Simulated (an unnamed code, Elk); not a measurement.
# Changing the Hamiltonian for PbSe

```
Pb Se
1.0
     0.00000    3.06215    3.06215
     3.06215    0.00000    3.06215
     3.06215    3.06215    0.00000
Pb Se
1 1
Direct
  0.00000 0.00000 0.00000
  0.50000 0.50000 0.50000
```

Atoms are numbered in the order listed.

Conventional cell: a = 6.124 Å, b = 6.124 Å, c = 6.124 Å, α = 90.00°, β = 90.00°, γ = 90.00°. Around Pb (atom 1) lie 6 Se at 3.06 Å. Se (atom 2) has 6 Pb at 3.06 Å as nearest neighbours.

The cell is COD entry 9008695, as deposited and not checked against the literature; nothing was relaxed.

The calculation used DFT, PBE, all-electron APW+lo, Dirac cores, scalar-relativistic bands (Elk 11.2.3 with local patches).

Sampling and basis: a Γ-centred 8×8×8 k mesh, Fermi–Dirac smearing of 0.0136 eV, R·Kmax = 8 on the mean sphere radius, lmax = 10, no spin polarisation; the unnamed code's LAPW agrees with Elk's plain run of this crystal within 0.15 eV in the gap (where the two part, Elk's levels and gaps are left out).

Sphere radii are held at Pb 2.80, Se 2.40 bohr in all runs.

```
                      run  gap on the k mesh (eV)  sphere charge Pb1 (e)  sphere charge Se2 (e)
               base (PBE)                    0.29                 80.201                 32.468
        functional revPBE                    0.35                 80.198                 32.476
TB-mBJ exchange potential                    0.85                 80.150                 32.550
        functional PBEsol                    0.20                 80.205                 32.447
```

TB-mBJ is a potential without an energy functional, made for band gaps.

Wall times with 2 atoms in the input: unnamed code, 51 s, on one thread of Arm Neoverse N1 (where recorded). The unnamed code was a development build.
